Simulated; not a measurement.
A 3-atom cell of NiS2 (R-3m) from a materials database, relaxed with r2SCAN+rVV10 in a PAW code. Space group R-3m (No. 166), trigonal; conventional cell a = 3.304 Å, c = 17.653 Å, 18.54 Å³ an atom. Around Ni lie 6 S at 2.24 Å; around S lie 3 Ni at 2.24 Å.

The axes x, y and z are those of this cell:
```yaml
crystal:
  lattice:
    - [1.65177, 0.95365, 5.88427]
    - [-1.65177, 0.95365, 5.88427]
    - [0.00000, -1.90730, 5.88427]
  atoms:
    - { symbol: Ni, position: [0.00000, 0.00000, 0.00000] }
    - { symbol: S, position: [0.59967, 0.59967, 0.59967] }
    - { symbol: S, position: [0.40033, 0.40033, 0.40033] }
```

Unstrained: The HSE06 gap is indirect, 0.527 eV (Γ–S₀ (0.28 of the way from Γ) to k = (0.174, 0.417, 0.417)), below the direct gap of 1.062 eV at Γ–F (0.40 of the way from Γ). Meshes: HSE06 6×6×6. Strains are changes of length per length, and xy shears are angles. After each strain the atoms were relaxed again with r2SCAN+rVV10 in this cell and within any symmetry left, so distortions that break it or need a larger cell weren't tested; points keep the names that they have in the unstrained zone. The values are computed, spin-unpolarised, and not measurements.

Q: Estimate what uniaxial +1.92 % along x, other directions held does to the gap.

A: HSE06: the gap goes from 0.527 to 0.436 eV (-0.091 eV); the edges go from Γ–S₀ (0.28) → (0.174, 0.417, 0.417) to (-0.099, -0.026, 0.094) → (0.174, 0.417, 0.417).

Q: Apply isotropic -2.05 % on every length. How far does the gap move, against the unstrained cell?

A: HSE06: the gap goes from 0.527 to 0.475 eV (-0.052 eV); the edges go from Γ–S₀ (0.28) → (0.174, 0.417, 0.417) to Γ–S₀ (0.27) → Γ–S₀ (0.74).

Q: Apply xy shear, engineering strain (angle) -0.72 %. How far does the gap move, against the unstrained cell?

A: HSE06: the gap goes from 0.527 to 0.518 eV (-0.009 eV); the edges go from Γ–S₀ (0.28) → (0.174, 0.417, 0.417) to (-0.096, 0.005, 0.099) → (0.419, 0.177, 0.419).

Q: Estimate what uniaxial +4.57 % along z, other directions held does to the gap.

A: HSE06: the gap goes from 0.527 to 0.812 eV (+0.285 eV); the edges go from Γ–S₀ (0.28) → (0.174, 0.417, 0.417) to Γ–S₀ (0.30) → (-0.419, -0.419, -0.180).

Where an edge lies off the special points, it is a point of the mesh or the k point where a search put PBE's edge or least direct gap, reused for the other functionals, whose own edges may lie a little apart.

Coordinates of k points refer to the reciprocal vectors of the primitive cell of the runs.

Cost: 5 timed runs behind this (HSE06 single point; inputs of 3 atoms) needed 79 s to 2.1 min of wall time each (median 90 s), on 4 threads of Arm Neoverse V1. Launch command: `dft run input.yaml --threads 4 --pin off --max-ram 4608MiB --backend cpu --events-out ev --progress --plain --runs-dir out`. The hosts were shared, and the program was a development build.
